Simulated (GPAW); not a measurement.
Crystal: TaS2.

```
Ta S
1.0
     3.33852    0.00000    0.00000
    -1.66926    2.89124    0.00000
     0.00000    0.00000   12.55107
Ta S
2 4
Direct
  0.00000 0.00000 0.75000
  0.00000 0.00000 0.25000
  0.33333 0.66667 0.37347
  0.66667 0.33333 0.87347
  0.66667 0.33333 0.62653
  0.33333 0.66667 0.12653
```

The cell is a database's computed one.

| Quantity | Value |
| --- | --- |
| Program | GPAW 26.7.0 |
| Task | relaxation of cell and atoms |
| Functional | BP86 |
| Dispersion | D3 |
| Potentials or basis | PAW data sets generated in the run's folder for this functional |
| Cutoff | 600 eV |
| Basis | pw |
| k mesh | 6 × 6 × 2 |
| Occupations | fermi-dirac, width 0.05 eV |
| Spin | no spin polarisation |

At the start: pressure -1.3 GPa; volume 20.19 Å³/atom.

**Question.** How do energy, volume and symmetry change on relaxing?

**Answer.** Over 13 steps the energy falls by 27.6 meV/atom and the volume is 18.19 Å³/atom (-9.9 %); space group P6_3/mmc (No. 194, to 0.05 Å).

Step by step:
```csv
step,energy change (eV),largest force (eV/Å),pressure (GPa),volume (Å³)
1,0.0000,0.3183,-1.31,121.15
2,-0.0069,0.2512,-1.53,121.01
3,-0.0339,0.1141,-2.55,119.74
4,-0.0427,0.1748,-2.51,119.00
5,-0.0738,0.2453,-1.36,115.51
6,-0.0890,0.1396,0.02,113.35
7,-0.0982,0.0276,1.20,112.18
8,-0.1053,0.1559,1.79,111.71
9,-0.1183,0.2965,2.22,111.11
10,-0.1383,0.3631,2.12,110.12
11,-0.1563,0.2675,1.39,108.65
12,-0.1629,0.1251,0.48,109.04
13,-0.1657,0.0051,-0.03,109.12
```

Final structure:
```xyz
6
Lattice="3.3145 0.0000 0.0000 -1.6572 2.8704 0.0000 0.0000 0.0000 11.4696" Properties=species:S:1:pos:R:3 pbc="T T T"
Ta    0.0000    0.0000    8.6022
Ta    0.0000    0.0000    2.8674
S     0.0000    1.9136    4.4273
S     1.6572    0.9568   10.1621
S     1.6572    0.9568    7.0423
S     0.0000    1.9136    1.3075
```

Caveat: the k mesh is coarse (spacing up to 0.36 Å⁻¹), so the values aren't converged; the real-space grid changes only in steps as the cell moves.

The BP86+D3 cell relaxation behind this (6 atoms in its input) took 7.6 min (wall time) on one thread of AMD EPYC 7R43 (Zen 3). The host was shared with other jobs.
